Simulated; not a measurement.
Stress against strain in AgI

```xyz
4
Lattice="4.5800 0.0000 0.0000 0.0000 4.5800 0.0000 0.0000 0.0000 6.0000" Properties=species:S:1:pos:R:3 pbc="T T T"
Ag    0.0000    0.0000    0.0000
Ag    2.2900    2.2900    0.0000
I     2.2900    0.0000    1.8000
I     0.0000    2.2900    4.2000
```

Atom numbers follow the list: Ag1, Ag2, I3, I4.

The cell is COD entry 1509387, as deposited and not checked against the literature; nothing was relaxed.

No spin–orbit coupling, which matters for the heavy atoms here.

Level of theory: DFT, PBE, all-electron LAPW, scalar-relativistic.

Sampling and basis: a Γ-centred 5×5×4 k mesh, Fermi–Dirac smearing of 0.01 eV, basis error target 1 meV/atom, no spin polarisation.

The strain is applied along the Cartesian axes of the cell as listed (the other components stay zero). Fractional coordinates are held (clamped ions).

σ is the change of stress from the unstrained cell, whose pressure is 0.65 GPa (positive in compression); in σ tension is positive, so slopes are stress–strain coefficients at that pressure.

Only quantities that a quadratic follows smoothly over the whole series are listed; rougher ones are left out.

```tsv
εxx = εyy	σzz (GPa)	σxx (GPa)
-0.0300	-2.45	-2.42
-0.0200	-1.54	-1.52
-0.0100	-0.72	-0.72
0.0000	0.00	0.00
0.0200	1.21	1.21
0.0300	1.71	1.72
```

Q: Fit the series and read off the stiffness at zero strain.

A: Least-squares fits y = p0 + p1 x + p2 x² to the rows give σzz (GPa): p1 = 69.1, p2 = -420; σxx (GPa): p1 = 68.8, p2 = -390. So C13 + C23 = 69 GPa and C11 + C12 = 69 GPa, for these axes.

Q: One run, at εxx = εyy = 0.0100, is withheld. Predict its row.

A: The fits give 0.65, 0.65; the run gave 0.64, 0.64.

Run times: 7 timed runs behind this (inputs of 4 atoms) took 19 to 39 s of wall time each (median 26 s), on one thread of Intel Xeon 6975P-C (Granite Rapids) or Intel Xeon Platinum 8488C (Sapphire Rapids). Launch command: `dft run input.yaml --threads 1 --pin off --max-ram 4096MiB --backend cpu --events-out ev --progress --plain --runs-dir out`. The hosts were shared, and the program was a development build.
